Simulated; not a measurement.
The system is Mg5Se.

```
Se Mg
1.0
     5.42047   -1.72051    0.00000
     5.42047    1.72051    0.00000
    -2.39049    0.00000    7.55143
Se Mg
1 5
Direct
  0.58323 0.58323 0.70353
  0.27959 0.27959 0.67299
  0.95013 0.95013 0.45440
  0.65687 0.65687 0.29167
  0.33964 0.33964 0.10467
  0.02386 0.02386 0.93941
```

The cell comes from a database or a generator and needn't be the stable form of this composition.

```yaml
Program: an electronic-structure code
Task: relaxation of cell and atoms
Functional: PBEsol
Potentials_or_basis: built-in PAW
Cutoff: "420 eV (not typed: the program's choice for these potentials)"
k_mesh: 8 × 8 × 4
Occupations: fermi-dirac, width 0.05 eV
Spin: no spin polarisation
```

At the start: volume 23.47 Å³/atom.

Task: Where does the relaxation end?

Result: It ends after 6 steps and the volume is 22.78 Å³/atom (-3.0 %); space group Cm (No. 8, to 0.05 Å).

Step by step:
```csv
step,energy change (eV),largest force (eV/Å),volume (Å³)
1,0.0000,0.1123,140.85
2,-0.0205,0.0349,137.75
3,-0.0225,0.0229,136.68
4,-0.0228,0.0200,136.80
5,-0.0231,0.0069,136.69
6,-0.0229,0.0069,136.69
```

Final structure:
```cif
data_structure
_symmetry_space_group_name_H-M 'P 1'
_symmetry_Int_Tables_number 1
_cell_length_a 5.5933
_cell_length_b 5.5933
_cell_length_c 7.7641
_cell_angle_alpha 105.721
_cell_angle_beta 105.721
_cell_angle_gamma 35.950
_cell_volume 136.69
loop_
_atom_site_label
_atom_site_type_symbol
_atom_site_fract_x
_atom_site_fract_y
_atom_site_fract_z
_atom_site_occupancy
Se1 Se 0.58640 0.58640 0.70243 1
Mg1 Mg 0.28214 0.28214 0.67267 1
Mg2 Mg 0.95092 0.95092 0.45556 1
Mg3 Mg 0.65531 0.65531 0.29440 1
Mg4 Mg 0.33637 0.33637 0.10393 1
Mg5 Mg 0.02219 0.02219 0.93768 1
```

Caveat: the plane-wave basis is chosen anew once the cell has moved, so the energies of steps on either side of that aren't comparable; the PAW data sets come from PBE, with cores solved anew for the run's functional, which leaves a small shift of forces and pressure.

The PBEsol cell relaxation behind this (6 atoms in its input) took 93 s of wall time on 2 threads of Intel Xeon Platinum 8375C (Ice Lake), with a peak memory of 0.68 GiB. Command: `dft run input.yaml --threads 2 --pin off --max-ram 5632MiB --backend cpu --events-out ev --progress --plain --runs-dir out`. The host was shared, so the time is rough. The program was a development build.
